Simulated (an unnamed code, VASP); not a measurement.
## TaAs in VASP and in the unnamed code

File INCAR:

```
  PREC = Accurate
  ENCUT = 520
  EDIFF = 1E-6
  ISMEAR = 0
  SIGMA = 0.1
  LREAL = F
  LASPH = T
  NELM = 100
  ALGO = Normal
  ISIF = 2
  LWAVE = F
  LCHARG = F
  GGA = PE
  NBANDS = 15
```

Contents of KPOINTS:

```
regular mesh
0
Gamma
  6 6 6
```

The input POSCAR:

```
TaAs
1.0
    3.5801385929      0.0000000000      0.0000000000
   -1.7900692964      3.1004909705      0.0000000000
    0.0000000000      0.0000000000      3.2653695618
Ta As
1 1
Direct
    0.6666666700      0.3333333300      0.0000000000
    0.0000000000      0.0000000000      0.5000000000
```

Input for the unnamed code:

```yaml
crystal:
  lattice:
    - [3.5801385929, 0.0, 0.0]
    - [-1.7900692964, 3.1004909705, 0.0]
    - [0.0, 0.0, 3.2653695618]
  atoms:
    - { symbol: Ta, position: [0.66666667, 0.33333333, 0.0] }
    - { symbol: As, position: [0.0, 0.0, 0.5] }
basis:
  ecutwfc: 420
kpoints:
  mp_grid: { grid: [6, 6, 6] }
hamiltonian:
  xc: pbe
scf:
  occupations: { method: gaussian, width: 0.1 }
output:
  forces: true
  stress: true
  eigenvalues: true
```

Alike in both runs: task single point; functional PBE; k mesh 6 × 6 × 6; occupations gaussian, width 0.1 eV; no spin polarisation.

|  | VASP | unnamed code |
| --- | --- | --- |
| version | VASP 6.6.1 | unnamed code |
| potentials or method | VASP PAW PBE potentials, release 64 (Ta_pv, As) | scalar-relativistic, plane waves, PAW |
| plane-wave cutoff (eV) | 520 | 420 |
| valence electrons in the cell | 16 | 28 |

|  | VASP | unnamed code | unnamed code less VASP |
| --- | --- | --- | --- |
| gap on the k mesh at the Fermi level (eV) | none | none | - |
| pressure (GPa) | -0.8 | -1.2 | -0.41 |
| largest component of the traceless stress (GPa) | 10.49 | 10.44 | -0.050 |

A gap of «none» marks a metal or a gap that the smearing closes. The two sets of potentials don't hold the same shells in valence.

Spin-orbit coupling is left out, which matters for the levels of Ta.

Run times:

|  | VASP | unnamed code |
| --- | --- | --- |
| wall time | not given | 3.3 s |
| run on | 1 core | 1 thread |
| processor | Intel Xeon Platinum 8259CL (Skylake/Cascade Lake) | not recorded |
| launch command | `mpirun -np 1 vasp_std > vasp.out` | `dft run input.yaml --threads 1 --pin off --max-ram 1331MiB --backend cpu --events-out ev --progress --plain --runs-dir out` |

Each time is that of a single run on a shared host, so it is rough. A run may also have computed things that aren't shown. The unnamed code was a development build. These times show the scale of the cost.
